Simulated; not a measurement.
## ScIn₃: enthalpy against pressure

ScIn₃, Pm-3m, a = 4.493 Å. The structure is a COD entry; whether it is the stable form wasn't checked. The program: r2SCAN, PAW, 500 eV, Γ-centred 10×10×10 mesh on 4 atoms, Gaussian smearing 0.10 eV; no spin polarisation. Cell and atoms are relaxed at each pressure, and no other structure is tried, so the rows at high pressure may lie past a change of phase. y is the enthalpy over the state at zero pressure; there V0 = 22.669 Å³/atom. The pressures are the targets, met within 0.03 GPa.

```tsv
P (GPa)	y (eV/atom)
-3.0	-0.4348
0.0	0.0000
3.0	0.4153
8.0	1.0737
15.0	1.9417
30.0	?
60.0	6.7342
```

Task: Fit y = c1 P + c2 P² + c3 P³ to the other rows, say what c1 and c2 mean, and predict the missing value.

Result: Least squares on the rows shown. y = 0.14128 P − 0.00089708 P² + 6.8829×10⁻⁶ P³. Since dH/dP = V, c1 is V0: 0.14128 eV/GPa × 160.2 = 22.633 Å³ against 22.669; c2 = −V0/(2B0) gives B0 = 79 GPa, where a Birch–Murnaghan fit to the volumes of the same runs (not shown) gives 65 GPa: a cubic over this range folds the higher terms into c2. Above P = −c2/(3 c3) = 43 GPa the cubic's slope, the volume, would rise with pressure, so the form fails there. At P = 30.0 the fit asked for gives 3.6169 eV/atom. The run gave 3.6596 eV/atom, so the fit is 0.0427 eV/atom too low, 0.6 % of the span of the series, against an rms of 0.0018 eV/atom on the fitted rows. With a term in P⁴ added, a fit to the same known rows predicts 3.6846 eV/atom, a smaller miss on the other side.

Timing: 7 of the runs behind this (inputs of 4 atoms) took 73 s to 1.7 min of wall time each (median 80 s), on one thread of Arm Neoverse V1 or Arm Neoverse V2. Of these: r2SCAN cell relaxation, 80 s. Launch command: `dft run input.yaml --threads 1 --pin off --max-ram 2560MiB --backend cpu --events-out ev --progress --plain --runs-dir out`. The hosts were shared, and the program was a development build.
